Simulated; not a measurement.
Molecular dynamics on a 2×2×1 supercell (24 atoms) of YSF (P4/nmm), relaxed with r2SCAN. Forces come from PBEsol in a plane-wave code: constant energy and volume (NVE), velocities drawn at 200 K, steps of 3 fs. Spin polarisation is off, nuclei are classical, and the run is far too short for thermal averages.

```yaml
crystal:
  lattice:
    - [7.5542482297, 0.0, 0.0]
    - [0.0, 7.5542482297, 0.0]
    - [0.0, 0.0, 6.819670931]
  atoms:
    - { symbol: "Y", position: [0.0, 0.25, 0.226974289] }
    - { symbol: "Y", position: [0.25, 0.0, 0.773025711] }
    - { symbol: S, position: [0.0, 0.25, 0.6456744747] }
    - { symbol: S, position: [0.25, 0.0, 0.3543255253] }
    - { symbol: F, position: [0.0, 0.0, 0.0] }
    - { symbol: F, position: [0.25, 0.25, 0.0] }
    - { symbol: "Y", position: [0.0, 0.75, 0.226974289] }
    - { symbol: "Y", position: [0.25, 0.5, 0.773025711] }
    - { symbol: S, position: [0.0, 0.75, 0.6456744747] }
    - { symbol: S, position: [0.25, 0.5, 0.3543255253] }
    - { symbol: F, position: [0.0, 0.5, 0.0] }
    - { symbol: F, position: [0.25, 0.75, 0.0] }
    - { symbol: "Y", position: [0.5, 0.25, 0.226974289] }
    - { symbol: "Y", position: [0.75, 0.0, 0.773025711] }
    - { symbol: S, position: [0.5, 0.25, 0.6456744747] }
    - { symbol: S, position: [0.75, 0.0, 0.3543255253] }
    - { symbol: F, position: [0.5, 0.0, 0.0] }
    - { symbol: F, position: [0.75, 0.25, 0.0] }
    - { symbol: "Y", position: [0.5, 0.75, 0.226974289] }
    - { symbol: "Y", position: [0.75, 0.5, 0.773025711] }
    - { symbol: S, position: [0.5, 0.75, 0.6456744747] }
    - { symbol: S, position: [0.75, 0.5, 0.3543255253] }
    - { symbol: F, position: [0.5, 0.5, 0.0] }
    - { symbol: F, position: [0.75, 0.75, 0.0] }
kpoints:
  mp_grid: { grid: [2, 2, 2] }
hamiltonian:
  xc: pbesol
scf:
  occupations: { method: fermi_dirac, width: 0.02 }
md:
  ensemble: nve
  temperature: 200
  timestep: 3.0
  n_steps: 40
  initial_velocities: maxwell_boltzmann
  seed: 3820
```

Command: `dft run input.yaml --threads 4 --pin off --max-ram 4608MiB --backend cpu --events-out ev --progress --plain --runs-dir out`. It took 4.4 min on 4 threads of Arm Neoverse N1, with other jobs on the host; peak host memory 1.5 GiB.

```
step  t (fs)  T (K)  free energy F from step 0 (meV/atom)  kinetic energy (meV/atom)  largest force (eV/Å)
   0       0    200                                   0.0                       24.8                  0.12
   1       3    196                                   0.4                       24.3                  0.20
   2       6    187                                   1.6                       23.2                  0.29
   3       9    173                                   3.3                       21.5                  0.39
   4      12    156                                   5.5                       19.3                  0.49
   5      15    136                                   8.0                       16.8                  0.58
   6      18    115                                  10.6                       14.2                  0.65
   7      21     95                                  13.1                       11.8                  0.74
   8      24     77                                  15.3                        9.5                  0.82
   9      27     63                                  17.1                        7.8                  0.88
  10      30     53                                  18.3                        6.5                  0.93
  11      33     47                                  19.0                        5.8                  0.97
  12      36     46                                  19.2                        5.7                  0.99
  13      39     49                                  18.8                        6.0                  0.99
  14      42     55                                  18.1                        6.8                  0.98
  15      45     62                                  17.1                        7.7                  0.95
  16      48     71                                  16.0                        8.8                  0.92
  17      51     79                                  15.0                        9.8                  0.87
  18      54     86                                  14.1                       10.7                  0.82
  19      57     92                                  13.4                       11.4                  0.76
  20      60     95                                  13.0                       11.8                  0.70
  21      63     96                                  12.9                       11.9                  0.64
  22      66     96                                  13.0                       11.9                  0.65
  23      69     94                                  13.2                       11.6                  0.65
  24      72     91                                  13.6                       11.2                  0.65
  25      75     87                                  14.0                       10.8                  0.64
  26      78     84                                  14.4                       10.5                  0.64
  27      81     82                                  14.7                       10.2                  0.68
  28      84     81                                  14.8                       10.0                  0.69
  29      87     80                                  14.9                       10.0                  0.69
  30      90     81                                  14.7                       10.1                  0.68
  31      93     84                                  14.5                       10.4                  0.64
  32      96     87                                  14.1                       10.8                  0.59
  33      99     91                                  13.6                       11.3                  0.58
  34     102     96                                  13.0                       11.8                  0.60
  35     105    101                                  12.3                       12.5                  0.63
  36     108    106                                  11.7                       13.2                  0.66
  37     111    112                                  11.0                       13.8                  0.67
  38     114    117                                  10.3                       14.5                  0.67
  39     117    123                                   9.6                       15.2                  0.65
  40     120    128                                   9.0                       15.8                  0.62
```

The temperature starts at 200 K, is lowest at step 12 (46 K, 36 fs) and ends at 128 K. The atoms start on their lattice sites with kinetic energy alone, so much of it first passes into potential energy. The conserved energy stays within 0.08 meV an atom. By the last step the atoms have moved 0.06 Å in the root mean square, the drift of the whole cell taken out, 0.10 Å at most.

Positions (Å) and forces (eV/Å) at step 40:
```
Y   -0.041   1.859   1.535     0.511   0.247   0.198
Y    1.909   0.035   5.247    -0.265  -0.059   0.230
S    0.020   1.875   4.399    -0.097   0.086   0.045
S    1.897  -0.016   2.462     0.012   0.056  -0.104
F    0.000   0.005   0.029    -0.079  -0.051  -0.167
F    1.882   1.834   0.071     0.092   0.220  -0.250
Y   -0.012   5.658   1.532     0.237  -0.151   0.163
Y    1.914   3.824   5.263    -0.219  -0.132   0.268
S   -0.039   5.598   4.451     0.191   0.495  -0.234
S    1.893   3.836   2.470     0.072  -0.339  -0.203
F    0.007   3.739   0.098     0.089   0.100  -0.457
F    1.881   5.665   0.044     0.108   0.079  -0.188
Y    3.762   1.857   1.513    -0.052   0.342   0.347
Y    5.650  -0.008   5.269     0.248   0.119   0.047
S    3.756   1.987   4.389     0.148  -0.595  -0.100
S    5.719  -0.019   2.430    -0.485   0.080   0.140
F    3.793   0.048  -0.009     0.015  -0.159   0.014
F    5.676   1.920   0.007    -0.118  -0.242  -0.138
Y    3.784   5.649   1.566    -0.070  -0.016   0.044
Y    5.676   3.760   5.251    -0.011   0.073   0.157
S    3.765   5.724   4.425     0.183  -0.216  -0.197
S    5.688   3.752   2.386    -0.311   0.093   0.453
F    3.799   3.805  -0.009    -0.191  -0.137   0.039
F    5.658   5.657   0.028    -0.010   0.109  -0.108
```
